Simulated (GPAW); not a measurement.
# SrFeO3 (Pm-3m) in GPAW: further runs

Aim: see how the results for SrFeO3 move with the level of theory and the settings. Levels: r2SCAN+D4, r2SCAN+U. Tasks: equation of state, band structure.

Program: GPAW 26.7.0. These are calculated values, not measurements. Logs are shortened: lines on timing, memory, paths and dates and some standing lists are left out, and cuts for length are marked. The log counts tension as positive stress, the text compression.

### 1 The crystal as given

The structure is cubic, space group Pm-3m (No. 221). Conventional cell: a = 3.829 Å, b = 3.829 Å, c = 3.829 Å, α = 90.00°, β = 90.00°, γ = 90.00°. Sr (site symmetry m-3m) is surrounded by 12 O at 2.71 Å. Around Fe (site symmetry m-3m) lie 6 O at 1.91 Å. Around O (site symmetry 4/mmm) lie 2 Fe at 1.91 Å.

The cell is a database's computed one.

### 2 Equation of state, r2SCAN+D4, collinear spin, ferromagnetic start

run.py reads:

```python
from ase.calculators.mixing import SumCalculator
from ase.eos import EquationOfState
from ase.io import Trajectory, read
from ase.units import GPa
from dftd4.ase import DFTD4
from gpaw import GPAW, PW

atoms = read('SrFeO3.cif')
atoms.set_initial_magnetic_moments([0.0, 3.0, 0.0, 0.0, 0.0])

traj = Trajectory('eos.traj', 'w')
volumes, energies = [], []
for x in [0.94, 0.96, 0.98, 1.0, 1.02, 1.04, 1.06]:
    a = atoms.copy()
    a.set_cell(atoms.cell * x**(1 / 3), scale_atoms=True)
    calc = GPAW(mode=PW(800),
                xc='MGGA_X_R2SCAN+MGGA_C_R2SCAN',
                kpts={'size': (5, 5, 5), 'gamma': True},
                occupations={'name': 'fermi-dirac', 'width': 0.05},
                nbands=33,
                convergence={'density': 1e-05, 'energy': 1e-05},
                maxiter=150,
                txt=f'eos-{x:.2f}.txt')
    a.calc = SumCalculator([calc, DFTD4(method='r2scan')])
    energies.append(a.get_potential_energy())
    volumes.append(a.get_volume())
    p = -a.get_stress()[:3].mean() / GPa
    calc.write(f'eos-{x:.2f}.gpw')
    traj.write(a)
    print(f'{x:.2f} {volumes[-1]:10.4f} A^3 {energies[-1]:14.6f} eV {p:9.3f} GPa', flush=True)

v0, e0, B = EquationOfState(volumes, energies, eos='birchmurnaghan').fit()
print(f'V0 = {v0:.4f} A^3, E0 = {e0:.6f} eV, B0 = {B / GPa:.2f} GPa')
```

SrFeO3.cif reads:

```cif
data_SrFeO3
_cell_length_a 3.82881379
_cell_length_b 3.82881379
_cell_length_c 3.82881379
_cell_angle_alpha 90.00000000
_cell_angle_beta 90.00000000
_cell_angle_gamma 90.00000000
_space_group_name_H-M_alt 'Pm-3m'
_space_group_name_Hall '-P 4 2 3'
_space_group_IT_number 221
loop_
_space_group_symop_operation_xyz
'x,y,z'
'-x,-y,-z'
'-y,x,z'
'y,-x,-z'
'-x,-y,z'
'x,y,-z'
'y,-x,z'
'-y,x,-z'
'x,-y,-z'
'-x,y,z'
'-y,-x,-z'
'y,x,z'
'-x,y,-z'
'x,-y,z'
'y,x,-z'
'-y,-x,z'
'z,x,y'
'-z,-x,-y'
'z,-y,x'
'-z,y,-x'
'z,-x,-y'
'-z,x,y'
'z,y,-x'
'-z,-y,x'
'-z,x,-y'
'z,-x,y'
'-z,-y,-x'
'z,y,x'
'-z,-x,y'
'z,x,-y'
'-z,y,x'
'z,-y,-x'
'y,z,x'
'-y,-z,-x'
'x,z,-y'
'-x,-z,y'
'-y,z,-x'
'y,-z,x'
'-x,z,y'
'x,-z,-y'
'-y,-z,x'
'y,z,-x'
'-x,-z,-y'
'x,z,y'
'y,-z,-x'
'-y,z,x'
'x,-z,y'
'-x,z,-y'
loop_
_atom_site_label
_atom_site_type_symbol
_atom_site_symmetry_multiplicity
_atom_site_Wyckoff_symbol
_atom_site_fract_x
_atom_site_fract_y
_atom_site_fract_z
_atom_site_occupancy
Sr1 Sr 1 a 0.0000000000 0.0000000000 0.0000000000 1
Fe1 Fe 1 b 0.5000000000 0.5000000000 0.5000000000 1
O1 O 3 c 0.5000000000 0.5000000000 0.0000000000 1
```

Potentials or basis: GPAW PAW data sets (gpaw-data 1.2.1), pw.

Launch:

```
$ OMP_NUM_THREADS=1 python run.py
```

The program printed:

```text
__  _  _
 | _ |_)|_||  |
 |__||  | ||/\| - 26.7.0

Input parameters:
  mode=PW(ecut=800.0),
  convergence={'density': 1e-05, 'energy': 1e-05},
  kpts=MonkhorstPack(size=(5, 5, 5), gamma=True),
  maxiter=150,
  nbands=33,
  occupations=Occupations(name='fermi-dirac', width=0.05),
  xc=XC(name='MGGA_X_R2SCAN+MGGA_C_R2SCAN')

Diagonalizing LCAO Hamiltonian
Converting LCAO to pw mode
   .--------.
  /|        |
 * |        |
 | |        |
 |O|  Fe    |
 | .-O------.
 |/   O    /
 Sr-------*

Atoms  # Å, Bohr magnetons
|   | symbol |        x |        y |        z |    initial magnetic moments |
|---|--------|----------|----------|----------|-----------------------------|
| 0 |     Sr | 0.000000 | 0.000000 | 0.000000 | ( 0.0000,  0.0000,  0.0000) |
| 1 |     Fe | 1.875326 | 1.875326 | 1.875326 | ( 0.0000,  0.0000,  3.0000) |
| 2 |      O | 1.875326 | 1.875326 | 0.000000 | ( 0.0000,  0.0000,  0.0000) |
| 3 |      O | 0.000000 | 1.875326 | 1.875326 | ( 0.0000,  0.0000,  0.0000) |
| 4 |      O | 1.875326 | 0.000000 | 1.875326 | ( 0.0000,  0.0000,  0.0000) |

Unit cell  # Å
| periodic |        x |        y |        z |  lengths |    angles |
|----------|----------|----------|----------|----------|-----------|
|      yes | 3.750653 | 0.000000 | 0.000000 | 3.750653 | 90.000000 |
|      yes | 0.000000 | 3.750653 | 0.000000 | 3.750653 | 90.000000 |
|      yes | 0.000000 | 0.000000 | 3.750653 | 3.750653 | 90.000000 |

Number of symmetries: 48
Symmetry operations  # r_c * U_cc + t_c -> r_c
|    | kind |            matrix            |
|----|------|------------------------------|
|  0 |  E   |  1, 0, 0,  0, 1, 0,  0, 0, 1 |
|  1 |  σ   |  1, 0, 0,  0, 1, 0,  0, 0,-1 |
|  2 |  σ   |  1, 0, 0,  0, 0, 1,  0, 1, 0 |
|  3 |  C4  |  1, 0, 0,  0, 0, 1,  0,-1, 0 |
|  4 |  C4  |  1, 0, 0,  0, 0,-1,  0, 1, 0 |
|  5 |  σ   |  1, 0, 0,  0, 0,-1,  0,-1, 0 |
|  6 |  σ   |  1, 0, 0,  0,-1, 0,  0, 0, 1 |
|  7 |  C2  |  1, 0, 0,  0,-1, 0,  0, 0,-1 |
|  8 |  σ   |  0, 1, 0,  1, 0, 0,  0, 0, 1 |
|  9 |  C2  |  0, 1, 0,  1, 0, 0,  0, 0,-1 |
| 10 |  C3  |  0, 1, 0,  0, 0, 1,  1, 0, 0 |
| 11 |  S6  |  0, 1, 0,  0, 0, 1, -1, 0, 0 |
| 12 |  S6  |  0, 1, 0,  0, 0,-1,  1, 0, 0 |
| 13 |  C3  |  0, 1, 0,  0, 0,-1, -1, 0, 0 |
| 14 |  C4  |  0, 1, 0, -1, 0, 0,  0, 0, 1 |
| 15 |  S4  |  0, 1, 0, -1, 0, 0,  0, 0,-1 |
| 16 |  C3  |  0, 0, 1,  1, 0, 0,  0, 1, 0 |
| 17 |  S6  |  0, 0, 1,  1, 0, 0,  0,-1, 0 |
| 18 |  σ   |  0, 0, 1,  0, 1, 0,  1, 0, 0 |
| 19 |  C4  |  0, 0, 1,  0, 1, 0, -1, 0, 0 |
| 20 |  C2  |  0, 0, 1,  0,-1, 0,  1, 0, 0 |
| 21 |  S4  |  0, 0, 1,  0,-1, 0, -1, 0, 0 |
| 22 |  S6  |  0, 0, 1, -1, 0, 0,  0, 1, 0 |
| 23 |  C3  |  0, 0, 1, -1, 0, 0,  0,-1, 0 |
| 24 |  S6  |  0, 0,-1,  1, 0, 0,  0, 1, 0 |
| 25 |  C3  |  0, 0,-1,  1, 0, 0,  0,-1, 0 |
| 26 |  C4  |  0, 0,-1,  0, 1, 0,  1, 0, 0 |
| 27 |  σ   |  0, 0,-1,  0, 1, 0, -1, 0, 0 |
| 28 |  S4  |  0, 0,-1,  0,-1, 0,  1, 0, 0 |
| 29 |  C2  |  0, 0,-1,  0,-1, 0, -1, 0, 0 |
| 30 |  C3  |  0, 0,-1, -1, 0, 0,  0, 1, 0 |
| 31 |  S6  |  0, 0,-1, -1, 0, 0,  0,-1, 0 |
| 32 |  C4  |  0,-1, 0,  1, 0, 0,  0, 0, 1 |
| 33 |  S4  |  0,-1, 0,  1, 0, 0,  0, 0,-1 |
| 34 |  S6  |  0,-1, 0,  0, 0, 1,  1, 0, 0 |
| 35 |  C3  |  0,-1, 0,  0, 0, 1, -1, 0, 0 |
| 36 |  C3  |  0,-1, 0,  0, 0,-1,  1, 0, 0 |
| 37 |  S6  |  0,-1, 0,  0, 0,-1, -1, 0, 0 |
| 38 |  σ   |  0,-1, 0, -1, 0, 0,  0, 0, 1 |
| 39 |  C2  |  0,-1, 0, -1, 0, 0,  0, 0,-1 |
| 40 |  σ   | -1, 0, 0,  0, 1, 0,  0, 0, 1 |
| 41 |  C2  | -1, 0, 0,  0, 1, 0,  0, 0,-1 |
| 42 |  C2  | -1, 0, 0,  0, 0, 1,  0, 1, 0 |
| 43 |  S4  | -1, 0, 0,  0, 0, 1,  0,-1, 0 |
| 44 |  S4  | -1, 0, 0,  0, 0,-1,  0, 1, 0 |
| 45 |  C2  | -1, 0, 0,  0, 0,-1,  0,-1, 0 |
| 46 |  C2  | -1, 0, 0,  0,-1, 0,  0, 0, 1 |
| 47 |  i   | -1, 0, 0,  0,-1, 0,  0, 0,-1 |

BZ-sampling:
  Number of BZ points: 125
  Number of IBZ points: 10

  Monkhorst-Pack size: [5, 5, 5]
  Monkhorst-Pack shift: [0, 0, 0]

K-points  # in reciprocal-cell coordinates
|   |                                coordinates |     weight |
|---|--------------------------------------------|------------|
| 0 | (  0.00000000,   0.00000000,   0.00000000) | 0.00800000 |
| 1 | (  0.20000000,   0.00000000,   0.00000000) | 0.04800000 |
| 2 | (  0.20000000,   0.20000000,   0.00000000) | 0.09600000 |
| 3 | (  0.20000000,   0.20000000,   0.20000000) | 0.06400000 |
| 4 | (  0.40000000,   0.00000000,   0.00000000) | 0.04800000 |
| 5 | (  0.40000000,   0.20000000,   0.00000000) | 0.19200000 |
| 6 | (  0.40000000,   0.20000000,   0.20000000) | 0.19200000 |
| 7 | (  0.40000000,   0.40000000,   0.00000000) | 0.09600000 |
| 8 | (  0.40000000,   0.40000000,   0.20000000) | 0.19200000 |
| 9 | (  0.40000000,   0.40000000,   0.40000000) | 0.06400000 |

Plane wave coefficients: 2734
Cutoff: 800.0 eV

Spin-components: 2 (collinear spins)
Bands:           33
Projectors:      26
Spin-degeneracy: 1
Datatype:        complex128

Parallelization:
  kpt:    1
  domain: 1
  band:   1

Density:
  Valence electrons: 36.0
  Components: 2
  Grid points: [25 25 25]
  Charge: 0.0  # |e|

Potential:
  Grid points: [25 25 25]

species:
  Sr:
    name:    Strontium
    Z:       38.0
    valence: 10
    core:    28
    charge:  0.0  # [|e|]
    compensation charges:
      type: gauss
      rc: 0.40  # [Å]
      lmax: 2
    cutoffs:
      filter: 2.39  # [Å]
      core: 1.85  # [Å]
    projectors
    | kind |    occ | energy [eV] | rcut [Å] |
    |------|--------|-------------|----------|
    |   4s |  2.000 |     -40.883 |    1.291 |
    |   5s |  2.000 |      -3.525 |    1.291 |
    |   4p |  6.000 |     -22.826 |    1.291 |
    |    p |        |       4.386 |    1.291 |
    |    d |        |       0.000 |    1.254 |

    Using partial waves for Sr as LCAO basis

  Fe:
    name:    Iron
    Z:       26.0
    valence: 8
    core:    18
    charge:  0.0  # [|e|]
    compensation charges:
      type: gauss
      rc: 0.33  # [Å]
      lmax: 2
    cutoffs:
      filter: 2.06  # [Å]
      core: 2.67  # [Å]
    projectors
    | kind |    occ | energy [eV] | rcut [Å] |
    |------|--------|-------------|----------|
    |   4s |  2.000 |      -5.291 |    1.164 |
    |   4p |  0.000 |      -1.326 |    1.058 |
    |   3d |  6.000 |      -7.505 |    1.058 |
    |    s |        |      21.920 |    1.164 |
    |    p |        |      25.885 |    1.058 |
    |    d |        |      19.706 |    1.058 |

    Using partial waves for Fe as LCAO basis

  O:
    name:    Oxygen
    Z:       8.0
    valence: 6
    core:    2
    charge:  0.0  # [|e|]
    compensation charges:
      type: gauss
      rc: 0.21  # [Å]
      lmax: 2
    cutoffs:
      filter: 1.17  # [Å]
      core: 0.83  # [Å]
    projectors
    | kind |    occ | energy [eV] | rcut [Å] |
    |------|--------|-------------|----------|
    |   2s |  2.000 |     -23.961 |    0.688 |
    |   2p |  4.000 |      -9.029 |    0.598 |
    |    s |        |       3.251 |    0.688 |
    |    p |        |      18.182 |    0.598 |
    |    d |        |       0.000 |    0.619 |

    Using partial waves for O as LCAO basis

Reference energy: -127238.781511  # eV

eigensolver:
  PPCG
  Converge bands: occupied
  niter=2

density mixing:
  MSR1-Mixer
  Pratt-step length: 0.05
  Maximum mixing coefficient: 0.75
  Old densities: 10
  SVD Regularization: 0.005
  Good broyden scale: 1.0
  Trust region scale: 1.0
  Backstep threshold: 4.0
  History deletion threshold: 6.0
  Fourier metric: weight=20.0, sigma=0.015

occupation numbers:
  Fermi-Dirac:
    width: 0.0500  # eV

poisson solver:
  ecut: 6400.0  # eV

xc functional:
  name: MGGA_X_R2SCAN+MGGA_C_R2SCAN with 2 nearest neighbor stencil

convergence criteria:
- Maximum integral of absolute [dens]ity change: 1e-05 electrons / valence electron
- Maximum [total energy] change in last 3 cyles: 1e-05 eV / valence electron
- Maximum integral of absolute [eigenst]ate change: 4e-08 eV^2 / valence electron
maximum number of iterations: 150

SCF iterations
|iter     | |      energy | eigst |  dens |  magmom |
|---------|-|-------------|-------|-------|---------|
|iter:   1| |  -72.408403 | +0.30 |       |  +3.0067|
|iter:   2| |  -59.013565 | -1.16 | -0.77 |  +3.0512|
|iter:   3| |  -56.749248 | -0.90 | -0.82 |  +3.3885|
|iter:   4| |  -56.717490 | -1.95 | -1.23 |  +3.3792|
|iter:   5| |  -56.803672 | -2.18 | -1.37 |  +3.5962|
|iter:   6| |  -56.805344 | -2.99 | -1.71 |  +3.7774|
|iter:   7| |  -56.805101 | -4.16 | -2.43 |  +3.7564|
|iter:   8| |  -56.805374c| -4.58 | -2.71 |  +3.7608|
|iter:   9| |  -56.805432c| -5.31 | -3.11 |  +3.7604|
|iter:  10| |  -56.805436c| -6.58 | -3.77 |  +3.7597|
|iter:  11| |  -56.805436c| -7.60c| -4.33 |  +3.7597|
|iter:  12| |  -56.805436c| -7.90c| -4.60 |  +3.7597|
|iter:  13| |  -56.805436c| -8.24c| -5.10c|  +3.7597|

Converged in 13 steps
Energy contributions relative to reference atoms: (reference = -127238.781511)

Energy contributions:
  Kinetic:          41.980876
  Coulomb:         -35.710509
  Zero:              0.240249
  External:          0.000000
  Xc:              -63.310775
  Entropy:          -0.010555
  Spinorbit:         0.000000
  ----------------------------
  Free energy:     -56.810714
  Extrapolated:    -56.805436

dipole moment: (-25.231445, -25.231445, -25.231445)  # |e|*Ang

Total magnetic moment: (0.000000, 0.000000, 3.759686)

Local magnetic moments
|        x |        y |        z |
|----------|----------|----------|
| 0.000000 | 0.000000 | 0.005396 |  # Sr   0
| 0.000000 | 0.000000 | 3.212225 |  # Fe   1
| 0.000000 | 0.000000 | 0.110154 |  # O    2
| 0.000000 | 0.000000 | 0.110154 |  # O    3
| 0.000000 | 0.000000 | 0.110154 |  # O    4

Fermi level: 7.996
Eigenvalues  # (at kpt = [0.000, 0.000, 0.000])
| band index |      eig [eV] | occ [0-1] |      eig [eV] | occ [0-1] |
|------------|---------------|-----------|---------------|-----------|
|          0 |       -26.203 |     1.000 |       -26.195 |     1.000 |
|        ... |               |           |               |           |
|         12 |         2.867 |     1.000 |         5.830 |     1.000 |
|         13 |         4.817 |     1.000 |         6.647 |     1.000 |
|         14 |         4.817 |     1.000 |         6.647 |     1.000 |
|         15 |         5.324 |     1.000 |         6.647 |     1.000 |
|         16 |         5.324 |     1.000 |         7.549 |     1.000 |
|         17 |         5.324 |     1.000 |         7.549 |     1.000 |
[... 8 lines left out ...]
|         26 |        16.237 |     0.000 |        16.474 |     0.000 |
|         27 |        19.903 |     0.000 |        21.270 |     0.000 |
|        ... |               |           |               |           |
|         32 |        28.473 |     0.000 |        29.246 |     0.000 |

No gap
No difference between direct/indirect transitions

Stress tensor  # eV/Ang^3
|         x |         y |         z |
|-----------|-----------|-----------|
| -0.085785 |  0.000000 |  0.000000 |
|  0.000000 | -0.085785 |  0.000000 |
|  0.000000 |  0.000000 | -0.085785 |

# Writing to eos-0.94.gpw (mode='')
```

Run time: 11 min. Hardware: 1 thread of Arm Neoverse V2, shared host; peak memory 1.3 GiB.

Results:

```yaml
Equilibrium_volume: "11.25 Å³/atom (rough: see the caveat)"
Bulk_modulus: 163 GPa (rough)
```

Energy against volume, from the lowest point:
```tsv
volume (Å³/atom)	energy (meV/atom)
10.552	25.80
10.777	11.17
11.001	2.87
11.226	0.00
11.450	1.75
11.675	7.28
11.899	16.48
```

Caveat: the PAW data sets were made with another functional, which shifts forces and pressure a little.

### 3 Band structure, r2SCAN+U, collinear spin, ferromagnetic start

run.py reads:

```python
from ase import Atoms
from ase.dft.bandgap import bandgap
from ase.io import write
from ase.units import GPa
from gpaw import GPAW, PW

atoms = Atoms(['Sr', 'Fe', 'O', 'O', 'O'],
              cell=[[3.8288137933, 0.0, 0.0],
                    [0.0, 3.8288137933, 0.0],
                    [0.0, 0.0, 3.8288137933]],
              scaled_positions=[[0.0, 0.0, 0.0],
                                [0.5, 0.5, 0.5],
                                [0.5, 0.5, 0.0],
                                [0.5, 0.0, 0.5],
                                [0.0, 0.5, 0.5]],
              pbc=True)
atoms.set_initial_magnetic_moments([0.0, 3.0, 0.0, 0.0, 0.0])

calc = GPAW(mode=PW(800),
            xc='MGGA_X_R2SCAN+MGGA_C_R2SCAN',
            kpts={'size': (5, 5, 5), 'gamma': True},
            occupations={'name': 'fermi-dirac', 'width': 0.05},
            setups={'Fe': ':d,3.0'},
            nbands=33,
            convergence={'density': 1e-05, 'energy': 1e-05},
            maxiter=150,
            txt='gpaw.txt')
atoms.calc = calc
energy = atoms.get_potential_energy()
forces = atoms.get_forces()
stress = atoms.get_stress()
calc.write('gs.gpw')
write('result.traj', atoms)
print(f'Energy: {energy:.6f} eV')
print('Forces (eV/A):')
print(forces.round(4))
print('Stress (GPa):', (stress / GPa).round(3))
print('Moments:', calc.get_magnetic_moments().round(3))
print('Fermi level:', round(calc.get_fermi_level(), 4), 'eV')
print(f'Gap: {bandgap(calc)[0]:.4f} eV, direct: {bandgap(calc, direct=True)[0]:.4f} eV')

path = atoms.cell.bandpath('GXMGRX,MR', npoints=100, eps=1e-4)
bs_calc = calc.fixed_density(kpts=path, symmetry='off', nbands=48,
                             convergence={'bands': 'CBM+6.0', 'eigenstates': 1e-6}, txt='bands.txt')
bs = bs_calc.band_structure()
bs.write('bs.json')
print(f'Gap on the path: {bandgap(bs_calc)[0]:.4f} eV')
```

Potentials or basis: GPAW PAW data sets (gpaw-data 1.2.1), pw.

Launch:

```
$ OMP_NUM_THREADS=1 python run.py
```

It took 8.5 min on 1 thread of Arm Neoverse V2, shared host; peak memory 0.91 GiB.

Results (log left out):

```
Free energy             : -55.8283 eV
Pressure                : 5.9 GPa
Band gap along the path : none (metal or under the smearing width)
Net moment              : 4.01 μB per cell
Site moments            : Sr +0.00; Fe +3.84; O +0.03 μB
```

Levels at the corners of the path, in eV from the Fermi level:
Spin up:
| point | band 16 | band 17 | band 18 | band 19 | band 20 | band 21 |
| --- | --- | --- | --- | --- | --- | --- |
| Γ | -1.57 | -1.57 | -1.57 | -0.69 | -0.69 | -0.69 |
| X | -2.35 | -1.27 | -1.27 | -1.23 | -1.23 | -0.52 |
| M | -1.96 | -1.96 | -1.74 | -1.74 | -0.41 | 2.09 |
| Γ | -1.57 | -1.57 | -1.57 | -0.69 | -0.69 | -0.69 |
| R | -2.06 | -0.33 | -0.33 | -0.33 | 2.11 | 2.11 |
| X | -2.35 | -1.27 | -1.27 | -1.23 | -1.23 | -0.52 |
| M | -1.96 | -1.96 | -1.74 | -1.74 | -0.41 | 2.09 |
| R | -2.06 | -0.33 | -0.33 | -0.33 | 2.11 | 2.11 |
Spin down:
```
point  band 13  band 14  band 15  band 16  band 17  band 18  band 19  band 20
    Γ    -1.31    -0.66    -0.66    -0.66     1.46     1.46     1.46     2.15
    X    -2.42    -2.12    -1.19    -1.19     1.54     2.16     2.96     2.96
    M    -2.94    -1.70    -1.70    -0.11     2.94     2.94     2.95     3.22
    Γ    -1.31    -0.66    -0.66    -0.66     1.46     1.46     1.46     2.15
    R    -3.79    -0.03    -0.03    -0.03     3.39     3.39     3.39     5.95
    X    -2.42    -2.12    -1.19    -1.19     1.54     2.16     2.96     2.96
    M    -2.94    -1.70    -1.70    -0.11     2.94     2.94     2.95     3.22
    R    -3.79    -0.03    -0.03    -0.03     3.39     3.39     3.39     5.95
```

Caveat: the PAW data sets were made with another functional, which shifts forces and pressure a little; a cell with one magnetic atom can't hold antiferromagnetic order, which such compounds often take. The state reached can hang on the start; a lower one may exist.
